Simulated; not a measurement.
# HfH2: response to uniaxial strain along c

An exercise on one series of results from a longer session: the logs are not shown, and one member is left open.

Method: DFT PBE, scalar-relativistic, plane waves, PAW.

2 further runs of the same task are left out: 2 set aside as unsound or not needed.

## Starting point

Symmetry: I4/mmm, No. 139, tetragonal system. The conventional cell has a = 3.491 Å, b = 3.491 Å, c = 4.308 Å, α = 90.00°, β = 90.00°, γ = 90.00°. Hf (site symmetry 4/mmm) is surrounded by 8 H at 2.05 Å. H (site symmetry -4m2) is surrounded by 4 Hf at 2.05 Å.

Coordinates:

```cif
data_structure
_symmetry_space_group_name_H-M 'I4/mmm'
_symmetry_Int_Tables_number 139
_cell_length_a 3.4912
_cell_length_b 3.4912
_cell_length_c 4.3084
_cell_angle_alpha 90.000
_cell_angle_beta 90.000
_cell_angle_gamma 90.000
_cell_volume 52.51
loop_
_atom_site_label
_atom_site_type_symbol
_atom_site_symmetry_multiplicity
_atom_site_Wyckoff_symbol
_atom_site_fract_x
_atom_site_fract_y
_atom_site_fract_z
_atom_site_occupancy
Hf1 Hf 2 a 0.00000 0.00000 0.00000 1
H1 H 4 d 0.50000 0.00000 0.75000 1
```

Set-up of the first run:

The input, input.yaml:

```yaml
crystal:
  lattice:
    - [3.4912117571, 0.0, 0.0]
    - [0.0, 3.4912117571, 0.0]
    - [0.0, 0.0, 4.3084346233]
  atoms:
    - { symbol: Hf, position: [0.0, 0.0, 0.0] }
    - { symbol: Hf, position: [0.5, 0.5, 0.5] }
    - { symbol: H, position: [0.0, 0.5, 0.25] }
    - { symbol: H, position: [0.5, 0.0, 0.25] }
    - { symbol: H, position: [0.5, 0.0, 0.75] }
    - { symbol: H, position: [0.0, 0.5, 0.75] }
basis:
  ecutwfc: 420
kpoints:
  mp_grid: { grid: [10, 10, 8] }
hamiltonian:
  xc: pbe
scf:
  occupations: { method: gaussian, width: 0.1 }
output:
  forces: true
  stress: true
  eigenvalues: true
```

Run with:

```console
> dft run input.yaml --threads 1 --pin off --max-ram 1331MiB --backend cpu --events-out ev --progress --plain --runs-dir out
```

Steps of the session up to this table: The unstrained reference; At -1.0 %; The cell strained by +1.0 %; The cell strained by -2.0 %; Strain +2.0 %; At -3.0 %; The cell strained by +3.0 %.

One table of the session follows, with a row left open; its other results are not shown here.

Lengths are those of the vectors of the cell that was run; stresses in GPa:

```
strain (%)  ΔE (meV/atom)  a (Å)  b (Å)  c (Å)
      -3.0            2.0  3.526  3.526  4.179
      -2.0            0.7  3.515  3.515  4.222
      -1.0            0.0  3.504  3.504  4.265
      +0.0            0.0  3.491  3.491  4.308
      +1.0            0.7  3.482  3.482  4.352
      +2.0              ?      ?      ?      ?
      +3.0            3.3  3.455  3.455  4.438
```

Estimate the missing values for strain (%) = +2.0.

Worked estimate for «ΔE (meV/atom)». A straight line through the neighbours (1.0, 0.7) and (3.0, 3.3) gives 0.7 + (3.3 − 0.7) × (2.0 − 1.0) / (3.0 − 1.0) = 2.0; a parabola fitted to 3 rows on both sides gives 1.8.

As computed: ΔE (meV/atom): 1.9; a (Å): 3.470; b (Å): 3.470; c (Å): 4.395. In «ΔE (meV/atom)» the line misses by +0.1 and the parabola by -0.1.

ΔE is over the unstrained cell. Stress in GPa, positive in compression, on the Cartesian axes of the input. 

Wall times: PBE single point (6 atoms), 9.5 s; PBE cell relaxation (7 runs, 3 to 6 atoms), 38 to 59 s each. They ran on one thread of Arm Neoverse V1 (where recorded). Each time covers all that its run computed. Some hosts were shared with other jobs. The program was a development build.
